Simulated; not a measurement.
KMnF₃ (Pm-3m)

Level of theory: DFT PBE, scalar-relativistic, plane waves, PAW.

Plane waves to 420 eV, a k mesh through Γ of 8×8×8 on the computed 5-atom cell and Gaussian smearing (0.02 eV); collinear spin from starting moments 0 4.62 0 0 0 μB.

The structure is relaxed at this level of theory with its symmetry kept.

```cif
data_structure
_symmetry_space_group_name_H-M 'Pm-3m'
_symmetry_Int_Tables_number 221
_cell_length_a 4.2521
_cell_length_b 4.2521
_cell_length_c 4.2521
_cell_angle_alpha 90.000
_cell_angle_beta 90.000
_cell_angle_gamma 90.000
_cell_volume 76.88
loop_
_atom_site_label
_atom_site_type_symbol
_atom_site_symmetry_multiplicity
_atom_site_Wyckoff_symbol
_atom_site_fract_x
_atom_site_fract_y
_atom_site_fract_z
_atom_site_occupancy
K1 K 1 b 0.50000 0.50000 0.50000 1
Mn1 Mn 1 a 0.00000 0.00000 0.00000 1
F1 F 3 d 0.50000 0.00000 0.00000 1
```

Q: Formation energy from the elements' standard states (uncorrected)?

A: -2.548 eV/atom.

Q: Kohn–Sham band gap?

A: 1.33 eV.

Q: Löwdin character of the top 1 eV of the valence band?

A: Mn 3d 73 %, F 2p 24 %.

Q: Löwdin character of the lowest 1 eV of the conduction band?

A: Mn 3d 92 % (semilocal functionals without a Hubbard U place empty 3d levels too low).

Q: Bader charges (e)?

A: K (1 in the cell) 0.89, Mn (1 in the cell) 1.57, F (3 in the cell) -0.82.

Q: Total moment?

A: 5.00 μB per cell.

Q: Site moments (μB; atoms counted from 1 over the whole cell)?

A: Mn (atom 2) 4.20, F (atom 3) 0.07, F (atom 4) 0.07, F (atom 5) 0.07.

The cell holds one magnetic atom, so it can only be ferromagnetic; an antiferromagnetic order may lie lower.

Only this magnetic start was tried.

Symmetry holds off the tilts and polar distortions that many cubic perovskites undergo.

Cost: 1 run of about 0.96 core-minutes, on Arm Neoverse V1 (shared hosts).